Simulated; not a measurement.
Input, command and steps of a relaxation.

```yaml
crystal:
  lattice:
    - [-1.9799318262, 1.9799318262, 3.3158160797]
    - [1.9799318262, -1.9799318262, 3.3158160797]
    - [1.9799318262, 1.9799318262, -3.3158160797]
  atoms:
    - { symbol: Sr, position: [0.0, 0.0, 0.0] }
    - { symbol: C, position: [0.406085269, 0.406085269, 0.0] }
    - { symbol: C, position: [0.593914731, 0.593914731, 0.0] }
basis:
  ecutwfc: 420
kpoints:
  mp_grid: { grid: [10, 10, 10] }
hamiltonian:
  xc: pbesol
scf:
  occupations: { method: gaussian, width: 0.02 }
output:
  forces: true
  stress: true
  eigenvalues: true
relax:
  adjacent_minimum: "off"
  f_tol: 0.01
  max_steps: 30
  cell: { stress_tol: 0.1, fix: [volume] }
```

```bash
dft run input.yaml --threads 1 --pin off --max-ram 2560MiB --backend cpu --events-out ev --progress --plain --runs-dir out
```

Level of theory: DFT PBEsol, scalar-relativistic, plane waves, PAW.

The volume is held at 0.94 times that of the relaxed cell.

Of 5 frames 4 are shown, positions in Å and forces in eV/Å; the SCF threshold varies from step to step. Steps run on the plane waves of an earlier cell, with a Pulay correction in the pressure. The basis is chosen afresh for the last frame, the zero of the energies, and at times for earlier ones too; energy and pressure step there, also at an unchanged geometry.

```xyz
3
Lattice="-1.9799 1.9799 3.3158 1.9799 -1.9799 3.3158 1.9799 1.9799 -3.3158" Properties=species:S:1:pos:R:3:forces:R:3 pbc="T T T" step=1 free_energy_over_end_meV_per_atom=1.90 pressure_GPa=4.79
Sr    0.0000    0.0000    0.0000    0.0000    0.0000    0.0000
C     0.0000    0.0000    2.6930    0.0000    0.0000   -0.9099
C     0.0000    0.0000    3.9386    0.0000    0.0000    0.9099
3
Lattice="-1.9735 1.9735 3.3373 1.9735 -1.9735 3.3373 1.9735 1.9735 -3.3373" Properties=species:S:1:pos:R:3:forces:R:3 pbc="T T T" step=2 free_energy_over_end_meV_per_atom=0.18 pressure_GPa=3.76
Sr    0.0000    0.0000    0.0000    0.0000    0.0000    0.0000
C     0.0000    0.0000    2.7095    0.0000    0.0000   -0.1580
C     0.0000    0.0000    3.9651    0.0000    0.0000    0.1580
3
Lattice="-1.9769 1.9769 3.3260 1.9769 -1.9769 3.3260 1.9769 1.9769 -3.3260" Properties=species:S:1:pos:R:3:forces:R:3 pbc="T T T" step=3 free_energy_over_end_meV_per_atom=0.01 pressure_GPa=3.65
Sr    0.0000    0.0000    0.0000    0.0000    0.0000    0.0000
C     0.0000    0.0000    2.6971    0.0000    0.0000    0.0328
C     0.0000    0.0000    3.9548    0.0000    0.0000   -0.0328
3
Lattice="-1.9763 1.9763 3.3279 1.9763 -1.9763 3.3279 1.9763 1.9763 -3.3279" Properties=species:S:1:pos:R:3:forces:R:3 pbc="T T T" step=5 free_energy_over_end_meV_per_atom=0.00 pressure_GPa=3.66
Sr    0.0000    0.0000    0.0000    0.0000    0.0000    0.0000
C     0.0000    0.0000    2.6992    0.0000    0.0000    0.0005
C     0.0000    0.0000    3.9565    0.0000    0.0000   -0.0005
```

It took 19 s on 1 thread of Arm Neoverse V2, with other jobs on the host, peak memory 0.36 GiB.